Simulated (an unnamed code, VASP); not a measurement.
**Pd: VASP beside the unnamed code**

```
Pd
1.0
     0.00000    1.97621    1.97621
     1.97621    0.00000    1.97621
     1.97621    1.97621    0.00000
Pd
1
Direct
  0.00000 0.00000 0.00000
```

Alike in both runs: task relaxation of cell and atoms; functional PBE; k mesh 18 × 18 × 18; occupations gaussian, width 0.1 eV; no spin polarisation.

```csv
,VASP,unnamed code
version,VASP 6.6.1,unnamed code
potentials or method,"VASP PAW PBE potentials, release 64 (Pd)","scalar-relativistic, plane waves, PAW"
plane-wave cutoff (eV),600,420
valence electrons in the cell,10,18
```

|  | VASP | unnamed code | unnamed code less VASP |
| --- | --- | --- | --- |
| gap on the k mesh at the Fermi level, each at its own relaxed structure (eV) | none | none | - |
| relaxed volume (Å³/atom) | 15.28 | 15.32 | +0.032 |
| relaxed cell length with the largest relative difference (Å) | 2.786 | 2.788 | +0.0019 |

A gap of «none» marks a metal or a gap that the smearing closes. The two sets of potentials don't hold the same shells in valence.

How long it took:

|  | VASP | unnamed code |
| --- | --- | --- |
| wall time | not given | 2.6 s |
| run on | 1 core | 4 threads |
| processor | Intel Xeon 6975P-C (Granite Rapids) | Intel Xeon Platinum 8488C (Sapphire Rapids) |
| launch command | `mpirun -np 1 vasp_std > vasp.out` | `dft run input.yaml --threads 4 --pin off --max-ram 12288MiB --backend cpu --events-out ev --progress --plain --runs-dir out` |

Each run was timed once on a shared host, so it is rough. The unnamed code's time covers its whole relaxation, of 4 steps. The unnamed code was a development build.
